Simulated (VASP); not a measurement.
TiAu:

```
Ti Au
1.0
     4.61507    0.00000    0.00000
     0.00000    2.95519    0.00000
     0.00000    0.00000    4.94751
Ti Au
2 2
Direct
  0.25000 0.00000 0.82019
  0.75000 0.00000 0.17981
  0.25000 0.50000 0.32411
  0.75000 0.50000 0.67589
```

The cell is a database's computed one.

| Quantity | Value |
| --- | --- |
| Program | VASP 6.6.1 |
| Task | relaxation of cell and atoms |
| Functional | PBEsol |
| Potentials or basis | VASP PAW PBE potentials, release 64 (Ti_sv, Au) |
| Cutoff | 520 eV |
| k mesh | 10 × 14 × 8 |
| Occupations | gaussian, width 0.1 eV |
| Spin | no spin polarisation |

At the start: pressure -6.1 GPa; volume 16.87 Å³/atom.

Where does the relaxation end?

Over 13 steps the energy falls by 21.1 meV/atom and the volume is 16.19 Å³/atom (-4.0 %); space group Pmma (No. 51, to 0.05 Å).

Step by step:
```tsv
step	energy change (eV)	largest force (eV/Å)	pressure (GPa)	volume (Å³)
1	0.0000	0.3330	-6.13	67.48
2	0.0281	0.1478	10.22	61.36
3	-0.0648	0.1998	0.49	64.58
4	-0.0788	0.1049	0.28	64.64
5	-0.0840	0.0205	0.13	64.70
6	-0.0840	0.0181	0.11	64.70
7	-0.0842	0.0170	-0.18	64.82
8	-0.0842	0.0171	-0.15	64.81
9	-0.0843	0.0148	0.10	64.72
10	-0.0843	0.0147	0.05	64.74
11	-0.0844	0.0124	0.03	64.75
12	-0.0844	0.0079	0.00	64.77
13	-0.0844	0.0011	0.00	64.78
```

Final structure:
```yaml
crystal:
  lattice:
    - [4.62393, 0.00000, 0.00000]
    - [0.00000, 2.84626, 0.00000]
    - [0.00000, 0.00000, 4.92183]
  atoms:
    - { symbol: Ti, position: [0.25000, 0.00000, 0.81368] }
    - { symbol: Ti, position: [0.75000, 0.00000, 0.18632] }
    - { symbol: Au, position: [0.25000, 0.50000, 0.31978] }
    - { symbol: Au, position: [0.75000, 0.50000, 0.68022] }
```

Caveat: the PAW data sets were made with another functional, which shifts forces and pressure a little.

Time and hardware: the PBEsol cell relaxation behind this (4 atoms in its input) took 27 min of wall time on one MPI rank of Intel Xeon Platinum 8488C (Sapphire Rapids). Launch command: `mpirun -np 1 vasp_std > vasp.out`. The host was shared with other jobs, which can slow a run.
